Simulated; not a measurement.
Space group Pm-3m (No. 221). a = 4.086 Å, b = 4.086 Å, c = 4.086 Å, α = 90.00°, β = 90.00°, γ = 90.00°
```csv
atom,site,symmetry,x,y,z
Tl,1a,m-3m,0.0000,0.0000,0.0000
Pd,3c,4/mm.m,0.5000,0.5000,0.0000
```

Equation of state of this TlPd3 structure (not necessarily the ground state), with shape and atoms relaxed at each volume where symmetry leaves them free. It has no gap at any of these volumes. Level of theory: DFT PBE, scalar-relativistic, plane waves, PAW.

Cutoff 420 eV; k points 10×10×10 on the computed 4-atom cell (Γ-centred); Gaussian smearing, width 0.10 eV; no spin polarisation.

```tsv
V (Å³/atom)	E − E(largest V) (meV/atom)	P (GPa)
15.007	76.40	24.13
15.519	12.50	16.22
16.030	-28.47	9.71
16.542	-50.60	4.36
17.054	-57.25	-0.02
17.565	-51.20	-3.61
18.077	-34.78	-6.55
18.759	0.00	-9.61
```

**Question.** Fit a third-order Birch–Murnaghan equation to E(V).

**Answer.** V0 = 17.05 Å³/atom, B0 = 132 GPa, B0' = 5.6.

Spin-orbit coupling is left out, which matters for the bands of heavy elements.

Wall time of the runs with 4 atoms in the input, where recorded: PBE fixed-volume relaxation (7 runs), 34 to 51 s each; PBE cell relaxation, 1.7 min. They ran on one thread (processor not recorded). The times give a sense of scale, and aren't a controlled comparison. The program was a development build.
